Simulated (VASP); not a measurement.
Runs of VASP 6.6.1 on FeI2. Symmetry: P-3m1, No. 164, trigonal system. Conventional cell: a = 4.040 Å, b = 4.040 Å, c = 6.750 Å, α = 90.00°, β = 90.00°, γ = 120.00°. I (site symmetry 3m) is surrounded by 3 Fe at 2.88 Å. Around Fe (site symmetry -3m) lie 6 I at 2.88 Å. 

```csv
task,level,cell,cutoff (eV),smearing,gap on the mesh (eV),pressure (GPa),moment (μB),relaxed volume (Å³/atom),largest force (eV/Å)
relaxation of cell and atoms,PW91,relaxed,600,fermi-dirac 0.05 eV,none,0.0,4.00,(a),-
single point,PBE,as given,520,gaussian 0.014 eV,none,-1.2,4.00,-,0.59
single point,PBE,as given,520,gaussian 0.011 eV,none,-1.3,4.00,-,0.59
band structure,AM05,as given,520,fermi-dirac 0.05 eV,-,-,4.00,-,-
relaxation of cell and atoms,AM05,relaxed,600,fermi-dirac 0.05 eV,none,0.0,4.00,38.12,-
```

Alike in all rows: potentials or basis VASP PAW PBE potentials, release 64 (I, Fe); spin collinear, ferromagnetic start; k mesh 8 × 8 × 4.

Problem. Fill in the values left out.

Solution. (a) 35.97.

Caveats: semilocal functionals often make such compounds metallic where correlation or magnetic order opens a gap, which also shifts bond lengths; this functional lacks dispersion, which binds the layers, so the pressure and a relaxed spacing across them are unreliable (some runs); the PAW data sets were made with another functional, which shifts forces and pressure a little (some runs); the cell's inner coordinates are idealised or old, which leaves forces on the atoms (some runs); the volume moved by +13 % from the deposited cell, more than functionals usually miss (some runs); spin-orbit coupling is left out, which moves the levels of the heavy elements (some runs); the volume moved by over 15 % at a fixed basis, so the end points are rough (some runs).

A k mesh can miss the band edges, and the runs leave out spin-orbit coupling on I.

A gap of «none» marks a metal or a gap under the smearing width.

Wall-clock times with 3 atoms in the input: PBE single point (2 runs), 87 s to 2.8 min each; AM05 band structure, 4.6 min; PW91 cell relaxation, 32 min; AM05 cell relaxation, 35 min. They ran on one MPI rank of Intel Xeon 6975P-C (Granite Rapids) or Intel Xeon Platinum 8488C (Sapphire Rapids). Launch command: `mpirun -np 1 vasp_std > vasp.out`. The times give a sense of scale, and aren't a controlled comparison. The hosts were shared with other jobs.
